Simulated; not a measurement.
Cd2SeS under pressure: fit and missing row

Cd2SeS, P3m1, a = 4.251 Å, c = 6.930 Å. The structure is a Materials Project entry; whether it is the stable form wasn't checked. The program: r2SCAN, PAW, 500 eV, Γ-centred 6×6×4 mesh on 4 atoms, Gaussian smearing 0.02 eV; no spin polarisation. Cell and atoms are relaxed at each pressure, and no other structure is tried, so the rows at high pressure may lie past a change of phase.

```tsv
V (Å³/atom)	P (GPa)
18.610	40.00
21.700	20.00
23.697	9.99
25.105	5.00
?	1.99
27.112	-0.05
28.181	-2.00
```

Q: Take V0 = 27.112 Å³/atom, count pressures from its P0 = -0.05 GPa, fit the third-order Birch–Murnaghan form to the other rows, and predict the missing volume.

A: With the Eulerian strain f = ½[(V0/V)^(2/3) − 1] and y = (P − P0)/[3f(1 + 2f)^(5/2)], the form is the line y = B0 + 1.5 B0 (B0′ − 4) f. Rows (f, y): 0.14256, 50.0; 0.08001, 57.6; 0.04695, 57.0; 0.02631, 56.3; -0.01273, 54.5. Means f = 0.05662, y = 55.080; Σ(Δf)² = 0.01375, ΣΔfΔy = -0.3930; the slope is their ratio. y = 56.70 − 28.57 f GPa, so B0 = 56.7 GPa and B0′ = 4 + 2 × (-28.57)/(3 × 56.70) = 3.66. P = 1.99 GPa is met at f = 0.01140 (y = 56.37), so V = V0 (1 + 2f)^(−3/2) = 26.210 Å³/atom. The run gave 26.202 Å³/atom, so the fit is 0.008 Å³/atom too high, within the rms miss on the fitted rows (0.137 Å³/atom). With a term in f² added B0′ becomes 5.01, so this figure hangs on the form.

The mesh isn't the same in all rows (6×6×4, 12×12×4).

Run times: 14 of the runs behind this (inputs of 4 atoms) took 26 s to 4.6 min of wall time each (median 58 s), on one thread of Intel Xeon 6975P-C (Granite Rapids) or Intel Xeon Platinum 8488C (Sapphire Rapids). Of these: r2SCAN cell relaxation, 80 s. Launch command: `dft run input.yaml --threads 1 --pin off --max-ram 2560MiB --backend cpu --events-out ev --progress --plain --runs-dir out`. The hosts were shared, so the times are rough. The program was a development build.
